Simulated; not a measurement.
input.yaml

```yaml
crystal:
  lattice:
    - [0.0, 5.0318342, 5.0318342]
    - [5.0318342, 0.0, 5.0318342]
    - [4.6362342, 4.6362342, 0.3956]
  atoms:
    - { symbol: Cu, position: [-0.0053417245, -0.0053417245, 0.0160251735] }
    - { symbol: Cu, position: [0.2553417245, 0.2553417245, 0.2339748265] }
    - { symbol: Rh, position: [0.625, 0.625, 0.625] }
    - { symbol: Rh, position: [0.125, 0.625, 0.625] }
    - { symbol: Rh, position: [0.625, 0.625, 0.125] }
    - { symbol: Rh, position: [0.625, 0.125, 0.625] }
    - { symbol: S, position: [0.3775256775, 0.3893615064, 0.3934141053] }
    - { symbol: S, position: [0.4103012893, 0.8724743225, 0.8565858947] }
    - { symbol: S, position: [0.3834567887, 0.3834567887, 0.849629634] }
    - { symbol: S, position: [0.8606384936, 0.4103012893, 0.8565858947] }
    - { symbol: S, position: [0.8396987107, 0.3775256775, 0.3934141053] }
    - { symbol: S, position: [0.8724743225, 0.8606384936, 0.8565858947] }
    - { symbol: S, position: [0.3893615064, 0.8396987107, 0.3934141053] }
    - { symbol: S, position: [0.8665432113, 0.8665432113, 0.400370366] }
basis:
  ecutwfc: 420
kpoints:
  mp_grid: { grid: [6, 6, 6] }
hamiltonian:
  xc: pbe
scf:
  occupations: { method: gaussian, width: 0.1 }
output:
  forces: true
  stress: true
  eigenvalues: true
```

Command:
```bash
dft run input.yaml --threads 2 --pin off --max-ram 3584MiB --backend cpu --events-out ev --progress --plain --runs-dir out
```

The calculation used DFT PBE, scalar-relativistic, plane waves, PAW.

Abridged output:

```
Pseudopotentials: kind: paw
Pseudopotential: Cu, paw, valence charge 19, recommended cutoff 420 eV (normal)
Pseudopotential: Rh, paw, valence charge 17, recommended cutoff 420 eV (normal)
Pseudopotential: S, paw, valence charge 6, recommended cutoff 420 eV (normal)
Functional definition: PBE
Crystal: 14 atoms, lattice volume = 224.757 Å³
Basis set: ecut = 420 eV, 4349 PW (Γ), exchange–correlation on 96×96×90 points (8 copies of the dense FFT grid, shifted against one another)
Bands: 93, of which v1, the nominal top of the filled ones, is band 77 counted from 1 (76 counted from 0)
Symmetry: 6 space group operations
Space group: R-3 (ITA 148), of the structure as read, at distance tolerance 6.1e-5 Å
k-points: 40 of 216
Initial density: superposition of atomic densities (neutral atoms: chi_scale 0, normalization atom), corrected by the library's trained network
Initial wavefunctions: pseudopotential atomic-orbital guess
Functional: x = pbe(κ = 0.804, μ = 0.21951497), c = pbe(β = 0.06672455)
SCF iter   1: F=—  HF=-46082.921429 eV  |F-HF|=—  |Δ(HF+E_count)|=         —  Δρ=7.92e-3  dr2=1.09e-1  ethr=1.77e-3  ⟨swp⟩=5.8  Hψ=14033  notcnv=0  defer=63
SCF iter   2: F=—  HF=-46082.907792 eV  |F-HF|=—  |Δ(HF+E_count)|=   1.36e-2  Δρ=4.74e-3  dr2=3.08e-2  ethr=7.05e-5  ⟨swp⟩=2.0  Hψ=7192  notcnv=0  defer=101
SCF iter   3: F=—  HF=-46082.901743 eV  |F-HF|=—  |Δ(HF+E_count)|=   6.05e-3  Δρ=8.47e-4  dr2=1.49e-3  ethr=2.00e-5  ⟨swp⟩=2.0  Hψ=6318  notcnv=0  defer=101
SCF iter   4: F=—  HF=-46082.901517 eV  |F-HF|=—  |Δ(HF+E_count)|=   2.26e-4  Δρ=3.24e-4  dr2=1.83e-4  ethr=9.67e-7  ⟨swp⟩=2.0  Hψ=6328  notcnv=0  defer=101
SCF iter   5: F=—  HF=-46082.901484 eV  |F-HF|=—  |Δ(HF+E_count)|=   3.29e-5  Δρ=1.06e-4  dr2=1.27e-5  ethr=1.19e-7  ⟨swp⟩=2.0  Hψ=6207  notcnv=0  defer=101
SCF iter   6: F=—  HF=-46082.901394 eV  |F-HF|=—  |Δ(HF+E_count)|=   9.07e-5  Δρ=3.02e-5  dr2=1.39e-6  ethr=8.23e-9  ⟨swp⟩=2.0  Hψ=6285  notcnv=0  defer=101
SCF iter   7: F=—  HF=-46082.901393 eV  |F-HF|=—  |Δ(HF+E_count)|=   4.08e-8  Δρ=8.74e-6  dr2=1.23e-7  ethr=9.06e-10  ⟨swp⟩=2.0  Hψ=5245  notcnv=0  defer=101
SCF iter   8: F=-46082.901394 eV  HF=-46082.901394 eV  |F-HF|=1.08e-8  |Δ(HF+E_count)|=   3.42e-8  Δρ=2.45e-6  dr2=1.42e-8  ethr=6.49e-11  ⟨swp⟩=10.2  Hψ=14167  notcnv=0
SCF 1 converged in 8 iterations: F = -46082.901394 eV  dr2 = 1.42e-8
SCF converged after 8 iterations
Free energy (F): -46082.901394 eV
Harris-Foulkes:  -46082.901394 eV  (|F-HF|=1.08e-8)
Internal energy: -46082.871799 eV  (E = F + TS)
E sigma→0 (E₀):  -46082.886596 eV
Entropy (-TS):   -0.029594 eV (-2.114 meV/atom)
Fermi energy:    11.834225 eV
--- Per-component energies (eV) ---
  E_band       = -1741.099436
  E_kinetic    = 3778.367746
  E_local      = -21492.375734  (includes V_loc(G=0)·N_el)
  E_nonlocal   = 2427.397956
  E_hartree    = 8817.445693
  E_xc         = -1852.774531
  E_vxc        = -2057.845639  (∫ρ·V_xc dr)
  E_paw        = -22478.678872  (= ΣΔE_a)
  E_vpaw       = -2031.545713  (= ΣTr[D̂ρ^β])
  E_aug_tail   = 0.003978  (compensation charges beyond the density's cutoff)
  E_ewald      = -15282.258036
  E_smearing   = -0.029594  (= −TS)
--- Forces (eV/Å), atoms counted from 1 ---
  atom   1  Cu    -1.97727927    -1.97727927     1.97727927
  atom   2  Cu     1.97727927     1.97727927    -1.97727927
  atom   3  Rh     0.00000000     0.00000000     0.00000000
  atom   4  Rh     0.00000000     0.00000000     0.00000000
  atom   5  Rh     0.00000000     0.00000000     0.00000000
  atom   6  Rh     0.00000000     0.00000000     0.00000000
  atom   7  S     -1.20601043    -0.48454292    -0.50175752
  atom   8  S      0.48454292    -0.50175752    -1.20601043
  atom   9  S     -1.32604078    -1.32604078     1.32604078
  atom  10  S     -0.50175752     1.20601043    -0.48454292
  atom  11  S     -0.48454292     0.50175752     1.20601043
  atom  12  S      1.20601043     0.48454292     0.50175752
  atom  13  S      0.50175752    -1.20601043     0.48454292
  atom  14  S      1.32604078     1.32604078    -1.32604078
--- Stress (GPa, compression-positive) ---
       12.906247       5.573955      -5.573954
        5.573954      12.906247      -5.573955
       -5.573955      -5.573954      12.906247
  P = ⅓ Tr σ = 12.9062 GPa (129.062 kbar)
--- Band table (eV; the first three rows and the last of 40) ---
  k-point 0: bands = ["-100.7858", "-100.7858", "-66.9219", "-66.9206", "-66.9206", "-66.8289", "-58.3999", "-58.3999", "-58.0491", "-58.0491", "-58.0491", "-58.0491", "-34.9471", "-34.9471", "-34.9410", "-34.8922", "-34.8704", "-34.8704", "-34.8169", "-34.8169", "-34.7620", "-34.7493", "-34.7493", "-34.6693", "-3.4043", "-1.8248", "-1.5563", "-1.5033", "-1.5033", "-1.2421", "-1.2421", "-0.8241", "3.9349", "4.9033", "4.9033", "4.9296", "5.4728", "5.9843", "5.9843", "6.3185", "6.3185", "6.4882", "6.7584", "6.7584", "6.8986", "7.1634", "7.1634", "7.8003", "8.0677", "8.0677", "8.5172", "8.5172", "8.7374", "8.7374", "8.9801", "9.1683", "9.1683", "9.3066", "9.3066", "9.3117", "9.5100", "9.5100",  ...
  k-point 1: bands = ["-100.7858", "-100.7858", "-66.9219", "-66.9206", "-66.9206", "-66.8289", "-58.3999", "-58.3999", "-58.0491", "-58.0491", "-58.0491", "-58.0491", "-34.9469", "-34.9469", "-34.9407", "-34.8915", "-34.8695", "-34.8695", "-34.8173", "-34.8173", "-34.7609", "-34.7500", "-34.7500", "-34.6715", "-3.3046", "-1.8169", "-1.5997", "-1.5113", "-1.5113", "-1.2420", "-1.2420", "-1.0290", "4.1417", "5.0509", "5.0509", "5.1036", "5.6537", "5.9704", "5.9704", "6.2582", "6.2582", "6.4407", "6.7881", "6.7881", "6.8476", "7.1858", "7.1858", "7.6634", "8.0343", "8.0343", "8.2435", "8.2435", "8.7179", "8.7179", "8.9978", "9.1017", "9.1269", "9.1269", "9.3835", "9.3835", "9.3904", "9.5720",  ...
  k-point 2: bands = ["-100.7858", "-100.7858", "-66.9219", "-66.9206", "-66.9206", "-66.8289", "-58.3999", "-58.3999", "-58.0491", "-58.0491", "-58.0491", "-58.0491", "-34.9466", "-34.9466", "-34.9400", "-34.8900", "-34.8677", "-34.8677", "-34.8180", "-34.8180", "-34.7584", "-34.7514", "-34.7514", "-34.6762", "-3.0407", "-1.8270", "-1.7134", "-1.5272", "-1.5272", "-1.4248", "-1.2413", "-1.2413", "4.6359", "5.4230", "5.4230", "5.4501", "5.9296", "5.9296", "6.0051", "6.2214", "6.2214", "6.3610", "6.7275", "6.7275", "6.8344", "7.2553", "7.2553", "7.2663", "7.7176", "7.7176", "7.9563", "7.9563", "8.4506", "8.6508", "8.6508", "9.0529", "9.0529", "9.0736", "9.3497", "9.4267", "9.4267", "9.7518",  ...
  k-point 39: bands = ["-100.7858", "-100.7858", "-66.9212", "-66.9212", "-66.9206", "-66.8289", "-58.3999", "-58.3999", "-58.0491", "-58.0491", "-58.0491", "-58.0491", "-34.9459", "-34.9429", "-34.9424", "-34.8814", "-34.8796", "-34.8695", "-34.8182", "-34.8176", "-34.7565", "-34.7542", "-34.7504", "-34.6737", "-2.7202", "-2.4206", "-1.7605", "-1.6634", "-1.3683", "-1.3024", "-1.2790", "-1.0447", "4.9890", "5.2440", "5.5786", "5.6478", "5.7411", "5.8994", "6.1289", "6.1915", "6.3064", "6.4039", "6.5447", "6.6182", "6.9694", "7.0194", "7.1875", "7.4136", "7.5119", "7.6185", "7.7955", "7.8897", "8.3427", "8.4264", "8.7260", "8.9697", "9.0615", "9.1155", "9.1913", "9.2939", "9.3730", "9.5163", ...
```

Self-consistency was reached.

It took 32 s on 2 threads of Intel(R) Xeon(R) Platinum 8259CL CPU @ 2.50GHz (Skylake/Cascade Lake), with other jobs on the host, peak memory 1 GiB.